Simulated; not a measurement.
**ScTe: energy from the work of forces and stress**

```
CELL_PARAMETERS angstrom
4.09690 0.00000 0.00000
-2.04845 3.54802 0.00000
0.00000 0.00000 13.60200
ATOMIC_POSITIONS crystal
Sc 0.33333 0.66667 0.61830
Sc 0.66667 0.33333 0.11830
Sc 0.33333 0.66667 0.88170
Sc 0.66667 0.33333 0.38170
Te 0.33333 0.66667 0.25000
Te 0.66667 0.33333 0.75000
Te 0.00000 0.00000 0.00000
Te 0.00000 0.00000 0.50000
```

Level of theory: DFT PBE, scalar-relativistic, plane waves, PAW.

Settings: cutoff 420 eV, Γ-centred mesh 12×12×4 on the computed 8-atom cell, Gaussian smearing of 0.10 eV; no spin polarisation.

At the start the stress (GPa, compression positive, xx yy zz yz xz xy) is 2.07 2.07 2.36 0.00 0.00 0.00 and the forces (eV/Å) are Sc1 (0.00, 0.00, 0.04); Sc2 (0.00, 0.00, 0.04); Sc3 (0.00, 0.00, -0.04); Sc4 (0.00, 0.00, -0.04); Te5 (0.00, 0.00, 0.00); Te6 (0.00, 0.00, 0.00); Te7 (0.00, 0.00, 0.00); Te8 (0.00, 0.00, 0.00). Each variant moves atoms by u and then strains the cell by ε, so an atom ends at (r + u)(1 + ε); shears are tensor components, each standing twice in ε. The starting volume is 197.72 Å³.

Variant 1: strain (xx yy zz yz xz xy, %) 0.41 0.41 -5.59 0.00 0.00 0.00, moves (Å) Sc1 (0.000, 0.000, 0.164); Sc2 (0.000, 0.000, 0.164); Sc3 (0.000, 0.000, -0.245); Sc4 (0.000, 0.000, -0.245); Te5 (0.000, 0.000, 0.032); Te6 (0.000, 0.000, 0.032); Te7 (0.000, 0.000, 0.049); Te8 (0.000, 0.000, 0.049). There the stress is 7.44 7.44 11.22 0.00 0.00 0.00 GPa and the forces (eV/Å) are Sc1 (0.00, 0.00, -1.02); Sc2 (0.00, 0.00, -1.02); Sc3 (0.00, 0.00, 2.01); Sc4 (0.00, 0.00, 2.01); Te5 (0.00, 0.00, -0.52); Te6 (0.00, 0.00, -0.52); Te7 (0.00, 0.00, -0.47); Te8 (0.00, 0.00, -0.47).

Variant 2: strain (xx yy zz yz xz xy, %) 0.55 0.55 -0.95 0.00 0.00 0.00, moves (Å) Sc1 (0.000, 0.000, 0.042); Sc2 (0.000, 0.000, 0.042); Sc3 (0.000, 0.000, -0.042); Sc4 (0.000, 0.000, -0.042). There the stress is 1.83 1.83 2.95 0.00 0.00 0.00 GPa and the forces (eV/Å) are Sc1 (0.00, 0.00, -0.22); Sc2 (0.00, 0.00, -0.22); Sc3 (0.00, 0.00, 0.22); Sc4 (0.00, 0.00, 0.22); Te5 (0.00, 0.00, 0.00); Te6 (0.00, 0.00, 0.00); Te7 (0.00, 0.00, 0.00); Te8 (0.00, 0.00, 0.00).

Variant 3: strain (xx yy zz yz xz xy, %) 1.92 1.92 -4.08 0.00 0.00 0.00, moves (Å) Sc1 (0.000, 0.000, -0.212); Sc2 (0.000, 0.000, -0.212); Sc3 (0.000, 0.000, 0.212); Sc4 (0.000, 0.000, 0.212). There the stress is 3.96 3.96 4.56 0.00 0.00 0.00 GPa and the forces (eV/Å) are Sc1 (0.00, 0.00, 1.54); Sc2 (0.00, 0.00, 1.54); Sc3 (0.00, 0.00, -1.54); Sc4 (0.00, 0.00, -1.54); Te5 (0.00, 0.00, 0.00); Te6 (0.00, 0.00, 0.00); Te7 (0.00, 0.00, 0.00); Te8 (0.00, 0.00, 0.00).

Variant 4: strain (xx yy zz yz xz xy, %) 1.50 1.50 -7.50 0.00 0.00 0.00, moves (Å) Sc1 (0.000, 0.000, 0.085); Sc2 (0.000, 0.000, 0.085); Sc3 (0.000, 0.000, -0.085); Sc4 (0.000, 0.000, -0.085). There the stress is 5.33 5.33 10.23 0.00 0.00 0.00 GPa and the forces (eV/Å) are Sc1 (0.00, 0.00, -0.64); Sc2 (0.00, 0.00, -0.64); Sc3 (0.00, 0.00, 0.64); Sc4 (0.00, 0.00, 0.64); Te5 (0.00, 0.00, 0.00); Te6 (0.00, 0.00, 0.00); Te7 (0.00, 0.00, 0.00); Te8 (0.00, 0.00, 0.00).

Estimate each change of free energy from forces and stresses by the trapezoid rule along the path (r + tu)(1 + tε), t from 0 to 1, and compare with the computed change.

The derivative of the energy along the path is −F·u(1 + tε) for the atoms and −V σ(1 + tε)⁻¹ : ε for the cell, with F, σ and V taken at t (σ positive in compression; 1 eV/Å³ = 160.2 GPa). Averaging t = 0 and t = 1 gives, in meV per atom:
```csv
variant,work on atoms,work on cell,sum,computed
1,80.4,53.2,133.6,122.4
2,1.9,0.6,2.5,2.7
3,80.6,4.7,85.3,85.0
4,11.8,58.2,70.0,67.2
```

The rule is exact for a quadratic energy surface and overshoots a term ct³ by c/2, so the difference between the last two columns measures the net anharmonic part along the path (terms of opposite sign can cancel, and the finite basis adds a little): 0 to 9 % here.

Time and hardware: 5 timed runs behind this (PBE single point; inputs of 8 atoms) needed 23 to 44 s of wall time each (median 33 s), on one thread (processor not recorded). Launch command: `dft run input.yaml --threads 1 --pin off --max-ram 2560MiB --backend cpu --events-out ev --progress --plain --runs-dir out`. The program was a development build.
